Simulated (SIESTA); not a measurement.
## WN2 under changes of volume

One of the cells (13.444 Å³/atom); the others are scaled copies at fixed shape and fractional positions:

```
W N
1.0
     1.45457    0.83980    5.50287
    -1.45457    0.83980    5.50287
     0.00000   -1.67959    5.50287
W N
1 2
Direct
  0.00000 0.00000 0.00000
  0.82300 0.82300 0.82300
  0.17700 0.17700 0.17700
```

```yaml
Program: SIESTA 5.4.2
Functional: PBE
Potentials_or_basis: PseudoDojo 0.4 standard (PBE files)
Basis: DZP (energy shift 0.002 Ry)
Grid_cutoff: 800 Ry
Energy_shift: 0.002 Ry
k_mesh: 11 × 11 × 11
Occupations: fermi-dirac, width 0.05 eV
Spin: no spin polarisation
```

```tsv
volume (Å³/atom)	energy over the lowest point (meV/atom)	pressure (GPa)	largest force (eV/Å)
12.390	0.00	-9.2	0.761
12.653	17.61	-12.2	0.660
12.917	39.90	-14.9	0.569
13.444	96.76	-19.4	0.401
13.708	?	?	?
13.971	167.01	-23.0	0.253
```

What does the run at 13.708 Å³/atom give?

Energy over the lowest point 130.40 meV/atom; pressure -21.3 GPa; largest force 0.323 eV/Å.

Worked out: A Birch-Murnaghan fit of order 3 (a polynomial in V^(-2/3)) to the other rows has no minimum within the range. It gives 130.45 meV/atom at 13.708 Å³/atom, against the run's 130.40, and -dE/dV = -21.4 GPa, against -21.3.

Energies are extrapolated to zero smearing.

Caveats: semicore shells carry a single zeta, which can move pressures by several GPa and volumes by a few percent; the basis of atomic orbitals isn't converged, which shifts pressures, moduli and gaps.

Time and hardware: 6 timed runs behind this (PBE single point; inputs of 3 atoms) took 3.3 to 4 min of wall time each (median 3.7 min), on one thread of Arm Neoverse V2. Launch command of the longest: `siesta WN2.fdf > WN2.out 2>&1`. The hosts were shared, so the times are rough.
